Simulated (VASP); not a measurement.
# LiO (P4/mmm) in VASP: notebook, part 2 of 2

VASP 6.6.1. Earlier steps stand in the parts before.

## 3. Band structure, PBE

POSCAR reads:

```
LiO
1.0
    2.6716060000      0.0000000000      0.0000000000
    0.0000000000      2.6716060000      0.0000000000
    0.0000000000      0.0000000000      2.1318820000
O Li
1 1
Direct
    0.5000000000      0.5000000000      0.5000000000
    0.0000000000      0.0000000000      0.0000000000
```

INCAR.step1 reads:

```
ALGO     = Fast           # electronic algorithm
EDIFF    = 1E-7           # SCF threshold, eV
ENCUT    = 520            # plane-wave cutoff, eV
GGA      = PE             # functional
ISIF     = 2              # what is computed and relaxed
ISMEAR   = -1             # smearing method
LASPH    = T              # aspherical terms in the spheres
LCHARG   = T              # write CHGCAR
LREAL    = F              # projectors in reciprocal space
LWAVE    = F              # write WAVECAR
NBANDS   = 12             # bands
NELM     = 80             # most SCF steps
PREC     = Accurate       # precision mode
SIGMA    = 0.05           # smearing width, eV
```

KPOINTS.step1 reads:

```
k-points
0
Gamma
  10 10 12
```

INCAR.step2 reads:

```
ALGO     = Fast           # electronic algorithm
EDIFF    = 1E-7           # SCF threshold, eV
ENCUT    = 520            # plane-wave cutoff, eV
GGA      = PE             # functional
ICHARG   = 11             # starting density
ISIF     = 2              # what is computed and relaxed
ISMEAR   = 0              # smearing method
LASPH    = T              # aspherical terms in the spheres
LCHARG   = F              # write CHGCAR
LREAL    = F              # projectors in reciprocal space
LWAVE    = F              # write WAVECAR
NBANDS   = 12             # bands
NELM     = 80             # most SCF steps
PREC     = Accurate       # precision mode
SIGMA    = 0.05           # smearing width, eV
```

KPOINTS.step2 reads:

```
path GXMGZRAZ,XR,MA
15
line-mode
reciprocal
 0.0000000000  0.0000000000  0.0000000000  G
 0.0000000000  0.5000000000  0.0000000000  X

 0.0000000000  0.5000000000  0.0000000000  X
 0.5000000000  0.5000000000  0.0000000000  M

 0.5000000000  0.5000000000  0.0000000000  M
 0.0000000000  0.0000000000  0.0000000000  G

 0.0000000000  0.0000000000  0.0000000000  G
 0.0000000000  0.0000000000  0.5000000000  Z

 0.0000000000  0.0000000000  0.5000000000  Z
 0.0000000000  0.5000000000  0.5000000000  R

 0.0000000000  0.5000000000  0.5000000000  R
 0.5000000000  0.5000000000  0.5000000000  A

 0.5000000000  0.5000000000  0.5000000000  A
 0.0000000000  0.0000000000  0.5000000000  Z

 0.0000000000  0.5000000000  0.0000000000  X
 0.0000000000  0.5000000000  0.5000000000  R

 0.5000000000  0.5000000000  0.0000000000  M
 0.5000000000  0.5000000000  0.5000000000  A
```

Potentials or basis: VASP PAW PBE potentials, release 64 (O, Li_sv).

Launch:

```sh
$ cat potpaw_PBE.64/O/POTCAR potpaw_PBE.64/Li_sv/POTCAR > POTCAR
$ cp INCAR.step1 INCAR
$ cp KPOINTS.step1 KPOINTS
$ mpirun -np 1 vasp_std > vasp.out
$ cp INCAR.step2 INCAR
$ cp KPOINTS.step2 KPOINTS
$ mpirun -np 1 vasp_std > vasp.out
```

Run time: 17 s. Hardware: 1 thread of Intel Xeon 6975P-C (Granite Rapids), shared host; peak memory 0.13 GiB.

The run converged. Its results:

```yaml
Band_gap_along_the_path: none (metal or under the smearing width)
```

Levels at the corners of the path, in eV from the Fermi level:
```csv
point,band 1,band 2,band 3,band 4,band 5,band 6,band 7,band 8
Γ,-43.85,-18.36,-1.32,-1.32,1.83,8.53,14.76,18.95
X,-43.81,-17.83,-4.62,-0.72,2.05,9.42,14.34,15.87
X,-43.81,-17.83,-4.62,-0.72,2.05,9.42,14.34,15.87
M,-43.78,-17.04,-4.54,-4.54,2.21,11.40,14.31,14.31
M,-43.78,-17.04,-4.54,-4.54,2.21,11.40,14.31,14.31
Γ,-43.85,-18.36,-1.32,-1.32,1.83,8.53,14.76,18.95
Γ,-43.85,-18.36,-1.32,-1.32,1.83,8.53,14.76,18.95
Z,-43.64,-15.97,-5.39,0.24,0.24,8.58,16.62,18.55
Z,-43.64,-15.97,-5.39,0.24,0.24,8.58,16.62,18.55
R,-43.61,-15.28,-5.06,-2.94,0.55,12.43,12.79,15.32
R,-43.61,-15.28,-5.06,-2.94,0.55,12.43,12.79,15.32
A,-43.59,-14.72,-4.18,-1.79,-1.79,8.99,10.45,10.45
A,-43.59,-14.72,-4.18,-1.79,-1.79,8.99,10.45,10.45
Z,-43.64,-15.97,-5.39,0.24,0.24,8.58,16.62,18.55
X,-43.81,-17.83,-4.62,-0.72,2.05,9.42,14.34,15.87
R,-43.61,-15.28,-5.06,-2.94,0.55,12.43,12.79,15.32
M,-43.78,-17.04,-4.54,-4.54,2.21,11.40,14.31,14.31
A,-43.59,-14.72,-4.18,-1.79,-1.79,8.99,10.45,10.45
```

Caveat: the log is that of the step along the path at fixed density, whose energy, stress, charges and moments have no meaning; an odd number of electrons without spin polarisation forces a metal; a magnetic or distorted state may lie lower.

## 4. Band structure, PBEsol

POSCAR is that of step 3.

INCAR.step1, as its differences from that of step 3:

```diff
@@ -3,3 +3,3 @@
 ENCUT    = 520            # plane-wave cutoff, eV
-GGA      = PE             # functional
+GGA      = PS             # functional
 ISIF     = 2              # what is computed and relaxed
```

KPOINTS.step1 is that of step 3.

INCAR.step2, as its differences from that of step 3:

```diff
@@ -3,3 +3,3 @@
 ENCUT    = 520            # plane-wave cutoff, eV
-GGA      = PE             # functional
+GGA      = PS             # functional
 ICHARG   = 11             # starting density
```

KPOINTS.step2 is that of step 3.

Launch:

```sh
$ cat potpaw_PBE.64/O/POTCAR potpaw_PBE.64/Li_sv/POTCAR > POTCAR
$ cp INCAR.step1 INCAR
$ cp KPOINTS.step1 KPOINTS
$ mpirun -np 1 vasp_std > vasp.out
$ cp INCAR.step2 INCAR
$ cp KPOINTS.step2 KPOINTS
$ mpirun -np 1 vasp_std > vasp.out
```

Wall time 15 s (1 thread of Intel Xeon 6975P-C (Granite Rapids), shared host); peak memory 0.13 GiB.

Results (log left out):

- Band gap along the path: none (metal or under the smearing width)

Levels at the corners of the path, in eV from the Fermi level:
```tsv
point	band 2	band 3	band 4	band 5	band 6	band 7
Γ	-18.29	-1.32	-1.32	1.83	8.43	14.52
X	-17.75	-4.67	-0.70	2.05	9.26	14.25
X	-17.75	-4.67	-0.70	2.05	9.26	14.25
M	-16.94	-4.59	-4.59	2.21	11.29	14.18
M	-16.94	-4.59	-4.59	2.21	11.29	14.18
Γ	-18.29	-1.32	-1.32	1.83	8.43	14.52
Γ	-18.29	-1.32	-1.32	1.83	8.43	14.52
Z	-15.87	-5.46	0.26	0.26	8.46	16.48
Z	-15.87	-5.46	0.26	0.26	8.46	16.48
R	-15.15	-5.12	-2.97	0.58	12.33	12.60
R	-15.15	-5.12	-2.97	0.58	12.33	12.60
A	-14.59	-4.23	-1.79	-1.79	8.85	10.25
A	-14.59	-4.23	-1.79	-1.79	8.85	10.25
Z	-15.87	-5.46	0.26	0.26	8.46	16.48
X	-17.75	-4.67	-0.70	2.05	9.26	14.25
R	-15.15	-5.12	-2.97	0.58	12.33	12.60
M	-16.94	-4.59	-4.59	2.21	11.29	14.18
A	-14.59	-4.23	-1.79	-1.79	8.85	10.25
```

Caveat: the log is that of the step along the path at fixed density, whose energy, stress, charges and moments have no meaning; an odd number of electrons without spin polarisation forces a metal; a magnetic or distorted state may lie lower.

## 5. Band structure, RPBE

POSCAR is that of step 4.

INCAR.step1, as its differences from that of step 4:

```diff
@@ -3,3 +3,3 @@
 ENCUT    = 520            # plane-wave cutoff, eV
-GGA      = PS             # functional
+GGA      = RP             # functional
 ISIF     = 2              # what is computed and relaxed
```

KPOINTS.step1 is that of step 4.

INCAR.step2, as its differences from that of step 4:

```diff
@@ -3,3 +3,3 @@
 ENCUT    = 520            # plane-wave cutoff, eV
-GGA      = PS             # functional
+GGA      = RP             # functional
 ICHARG   = 11             # starting density
```

KPOINTS.step2 is that of step 4.

Launch:

```sh
$ cat potpaw_PBE.64/O/POTCAR potpaw_PBE.64/Li_sv/POTCAR > POTCAR
$ cp INCAR.step1 INCAR
$ cp KPOINTS.step1 KPOINTS
$ mpirun -np 1 vasp_std > vasp.out
$ cp INCAR.step2 INCAR
$ cp KPOINTS.step2 KPOINTS
$ mpirun -np 1 vasp_std > vasp.out
```

Run time: 15 s. Hardware: 1 thread of Intel Xeon 6975P-C (Granite Rapids), shared host; peak memory 0.13 GiB.

Results (log left out):

- Band gap along the path: none (metal or under the smearing width)

Levels at the corners of the path, in eV from the Fermi level:
```tsv
point	band 1	band 2	band 3	band 4	band 5	band 6	band 7	band 8
Γ	-44.14	-18.46	-1.33	-1.33	1.85	8.69	14.88	19.32
X	-44.11	-17.94	-4.60	-0.73	2.07	9.61	14.52	16.17
X	-44.11	-17.94	-4.60	-0.73	2.07	9.61	14.52	16.17
M	-44.08	-17.16	-4.52	-4.52	2.23	11.59	14.54	14.54
M	-44.08	-17.16	-4.52	-4.52	2.23	11.59	14.54	14.54
Γ	-44.14	-18.46	-1.33	-1.33	1.85	8.69	14.88	19.32
Γ	-44.14	-18.46	-1.33	-1.33	1.85	8.69	14.88	19.32
Z	-43.94	-16.09	-5.37	0.23	0.23	8.79	16.83	18.87
Z	-43.94	-16.09	-5.37	0.23	0.23	8.79	16.83	18.87
R	-43.92	-15.40	-5.04	-2.93	0.53	12.69	12.96	15.61
R	-43.92	-15.40	-5.04	-2.93	0.53	12.69	12.96	15.61
A	-43.89	-14.86	-4.17	-1.80	-1.80	9.24	10.67	10.67
A	-43.89	-14.86	-4.17	-1.80	-1.80	9.24	10.67	10.67
Z	-43.94	-16.09	-5.37	0.23	0.23	8.79	16.83	18.87
X	-44.11	-17.94	-4.60	-0.73	2.07	9.61	14.52	16.17
R	-43.92	-15.40	-5.04	-2.93	0.53	12.69	12.96	15.61
M	-44.08	-17.16	-4.52	-4.52	2.23	11.59	14.54	14.54
A	-43.89	-14.86	-4.17	-1.80	-1.80	9.24	10.67	10.67
```

Caveat: the log is that of the step along the path at fixed density, whose energy, stress, charges and moments have no meaning; an odd number of electrons without spin polarisation forces a metal; a magnetic or distorted state may lie lower.
